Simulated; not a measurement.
TlFe2S2:

```
Tl Fe S
1.0
    -1.81301    1.81301    7.26446
     1.81301   -1.81301    7.26446
     1.81301    1.81301   -7.26446
Tl Fe S
1 2 2
Direct
  0.00000 0.00000 0.00000
  0.25000 0.75000 0.50000
  0.75000 0.25000 0.50000
  0.35272 0.35272 0.00000
  0.64728 0.64728 0.00000
```

The cell comes from a database or a generator and needn't be the stable form of this composition.

Base run:

```yaml
Program: an electronic-structure code
Functional: LDA
Potentials_or_basis: built-in PAW
Cutoff: "420 eV (not typed: the program's choice for these potentials)"
k_mesh: 10 × 10 × 10
Occupations: fermi-dirac, width 0.05 eV
Spin: collinear spin, ferromagnetic start
Starting_moments: "[0.0, 3.0, 3.0, 0.0, 0.0] μB"
Hubbard_terms: Fe d U = 4 eV
```

Its results: band gap on the k mesh none (metal or under the smearing width); pressure 1.4 GPa; net moment 6.69 μB per cell; site moments Tl +0.04; Fe +2.95; S +0.10 μB; largest force 0.453 eV/Å.

**Question.** After a change of settings the same cell gave: band gap on the k mesh none (metal or under the smearing width); pressure -6.6 GPa; net moment 5.87 μB per cell; site moments Tl +0.05; Fe +2.67; S +0.06 μB; largest force 0.412 eV/Å. Which change was it?
A. hubbard terms from Fe d U = 4 eV to Fe d U = 3 eV
B. hubbard terms from Fe d U = 4 eV to none; hubbard projectors from ortho-atomic (the default) to none
C. hubbard terms from Fe d U = 4 eV to Fe d U = 1 eV

**Answer.** C.

Caveats: the magnetic or orbital state may not be the lowest; spin-orbit coupling is left out, which moves the levels of the heavy elements; only a ferromagnetic start was run, and an antiferromagnetic order may lie lower in energy; the PAW data sets come from PBE, with cores solved anew for the run's functional, which leaves a small shift of forces and pressure.

Wall-clock times with 5 atoms in the input: LDA band structure, 55 s; LDA+U band structure (4 runs), 61 s to 5 min each. They ran on 2 threads of Arm Neoverse V1. Launch command: `dft run input.yaml --threads 2 --pin off --max-ram 5632MiB --backend cpu --events-out ev --progress --plain --runs-dir out`. Each time covers all that its run computed. The hosts were shared with other jobs. The program was a development build.
